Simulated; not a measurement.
# Calculated electrostatic potentials at the Li nuclei for Li4H6Ru

Cell: a Materials Project structure (computed, not necessarily an observed phase).

```cif
data_Li4H6Ru
_symmetry_space_group_name_H-M 'R-3c:H'
_symmetry_Int_Tables_number 167
_cell_length_a 8.0898
_cell_length_b 8.0898
_cell_length_c 9.8599
_cell_angle_alpha 90.000
_cell_angle_beta 90.000
_cell_angle_gamma 120.000
loop_
_atom_site_label
_atom_site_type_symbol
_atom_site_symmetry_multiplicity
_atom_site_Wyckoff_symbol
_atom_site_fract_x
_atom_site_fract_y
_atom_site_fract_z
Li1 Li 6 a 0.0000 0.0000 0.2500
Li3 Li 18 e 0.0514 0.7181 0.5833
H H 36 f 0.1484 0.1888 0.3994
Ru Ru 6 b 0.0000 0.0000 0.5000
```

One atom of each set is listed; the run and its k-mesh use a cell of 22 atoms with edges of 5.71, 5.71, 5.71 Å.

Level of theory: DFT, PBE, plane waves and PAW, scalar-relativistic, 420 eV cutoff, Γ-centred 5×5×5 k-points, Fermi–Dirac smearing 0.05 eV.

The potential at a nucleus is that of all electrons and the other nuclei. A higher potential binds the core electrons more strongly, so differences between sites of one element are the initial-state part of core-level shifts.

**Question.** Rank the Li sites by the potential at the nucleus, lowest first, and give each against the lowest.
A. Li3: 8 H at 2.10–2.30 Å
B. Li1: 6 H at 2.03 Å

**Answer.** B (0.00 V), A (0.65 V).

Time and hardware: the run behind this (22 atoms in its input) took 10 s of wall time on one thread of Intel Xeon 6975P-C (Granite Rapids). The command was `dft run input.yaml --threads 1 --pin off --max-ram 2560MiB --backend cpu --events-out ev --progress --plain --runs-dir out`. The host was shared with other jobs. The program was a development build.
